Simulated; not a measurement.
# Clamped-ion strain scan in AlP

All numbers below come from an electronic-structure code, DFT PBE, scalar-relativistic, plane waves, PAW. The runs took a 420 eV cutoff, a Γ-centred 8×8×8 mesh and Gaussian smearing (0.05 eV). No spin polarisation. Energies are free energies at this smearing, counted from the undisturbed cell; pressure is positive in compression.

The undisturbed cell (relaxed at this level):

```xyz
2
Lattice="0.0000 2.7534 2.7534 2.7534 0.0000 2.7534 2.7534 2.7534 0.0000" Properties=species:S:1:pos:R:3 pbc="T T T"
Al    0.0000    0.0000    0.0000
P     4.1301    4.1301    4.1301
```

The cell is strained by ε times the Voigt pattern (0, 0, 0, 0, 0, 1) (xx, yy, zz, yz, xz, xy; engineering shear) with fractional coordinates fixed.

```tsv
ε	ΔE (meV/atom)	stress summed along the pattern (GPa, tension positive)	pressure (GPa)	gap on the mesh (eV)
-0.1000	55.1	-8.48	1.1	1.17
-0.0500	13.7	-4.21	0.3	1.46
0.0000	0.0	0.00	0.0	1.63
0.0125	0.9	1.05	0.1	1.60
0.0250	3.4	2.10	0.1	1.56
0.0375	?	3.15	?	1.52
0.0625	?	5.27	?	1.40
0.0750	30.9	6.33	0.6	1.33
0.0875	42.1	7.40	0.9	1.25
```

By symmetry 0.1000 repeats -0.1000, -0.0750 repeats 0.0750, 0.0500 repeats -0.0500, -0.0250 repeats 0.0250 in energy; the slope of the energy along the path changes sign there.

(1) Give the withheld values.

Results:

(1) ΔE (meV/atom) at ε = 0.0375: 7.7; pressure (GPa) at ε = 0.0375: 0.2; ΔE (meV/atom) at ε = 0.0625: 21.4; pressure (GPa) at ε = 0.0625: 0.5.

Cost: 9 runs of about 0.43 core-minutes in all, on Arm Neoverse V2 (shared hosts).